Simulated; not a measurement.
Calculated ¹³⁷Ba nuclear quadrupole resonance for BaH4O3

Cell: a Materials Project structure (computed, not necessarily an observed phase).

Space group P2_1 (No. 4); a = 3.9890, b = 7.0069, c = 6.3882 Å, β = 90.80°.

```csv
site,Wyckoff,site symmetry,x,y,z
Ba,2a,1,0.9958,0.2408,0.6558
H3,2a,1,0.8044,0.1976,0.1273
H4,2a,1,0.2065,0.1988,0.1274
H7,2a,1,0.5033,0.4076,0.0092
H9,2a,1,0.5199,0.5519,0.6042
O11,2a,1,0.0084,0.1481,0.2094
O13,2a,1,0.5017,0.2724,0.9687
O15,2a,1,0.5053,0.4795,0.4735
```

One atom of each set is listed.

The numbers come from a DFT calculation (r2SCAN, plane waves and PAW, scalar-relativistic, 500 eV cutoff, Γ-centred 5×3×3 k-points, Fermi–Dirac smearing 0.02 eV).

¹³⁷Ba: I = 3/2, Q = 236.0 mb (year-2017 value). Static lattice, zero field.

(1) Predict the zero-field ¹³⁷Ba lines of each site.

(2) And for ¹³⁵Ba (I = 3/2, Q = 153.0 mb) on Ba?

Results:

(1) For I = 3/2 there is one line, ν = (|C_Q|/2)(1 + η²/3)^½.

```tsv
site	atoms	V_zz (10²¹ V/m²)	C_Q (MHz)	η	line frequencies (MHz)
Ba	2	10.14	57.9	0.67	31.0
```

(2) C_Q scales with Q to 37.5 MHz, with lines at 20.1 MHz.

The largest force is 0.8 eV/Å, so the atoms aren't at the calculated equilibrium and relaxing them would move these values. Without spin–orbit coupling (the program notes it for Ba) the gradients can shift by some per cent, and by up to a factor of two, as the program warns.

The run behind this (16 atoms in its input) took 49 s of wall time on one thread of Arm Neoverse V1. Command: `dft run input.yaml --threads 1 --pin off --max-ram 2560MiB --backend cpu --events-out ev --progress --plain --runs-dir out`. The host was shared, and the program was a development build.
